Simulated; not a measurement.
Runs of the program on Pt. The structure is hexagonal, space group P6_3/mmc (No. 194). The conventional cell has a = 2.761 Å, b = 2.761 Å, c = 4.792 Å, α = 90.00°, β = 90.00°, γ = 120.00°. Pt (site symmetry -6m2) is surrounded by 12 Pt at 2.76 to 2.88 Å. This isn't the form of Pt at room conditions, which is fcc.

| task | level | cutoff (eV) | pressure (GPa) | V0 of scaled cells (Å³/atom) | B0 (GPa) |
| --- | --- | --- | --- | --- | --- |
| equation of state | PBEsol | - | - | 15.16 | (a) |
| band structure | LDA | 273 | -15.6 | - | - |
| equation of state | r2SCAN | - | - | 15.43 | 266 |
| band structure | PBE | 273 | (b) | - | - |

Alike in all rows: potentials or basis all-electron LAPW, scalar-relativistic; no spin polarisation; cell as given; k mesh 11 × 11 × 6; smearing fermi-dirac 0.05 eV; basis error allowed 0.001 eV/atom.

Question: Estimate the missing entries.

Answer: (a) 281; (b) -0.6.

Caveats: the cell was scaled at fixed shape and fractional positions, which overstates the stiffness of a crystal with free parameters, most of all of layers and chains (some runs).

Wall time of the runs with 2 atoms in the input: PBE band structure, 52 s; LDA band structure, 62 s; PBEsol equation of state, 4.9 min; r2SCAN equation of state, 6 min. They ran on one thread of Intel Xeon at 2.7 GHz. This isn't a like-for-like benchmark. The hosts were shared, and the program was a development build.
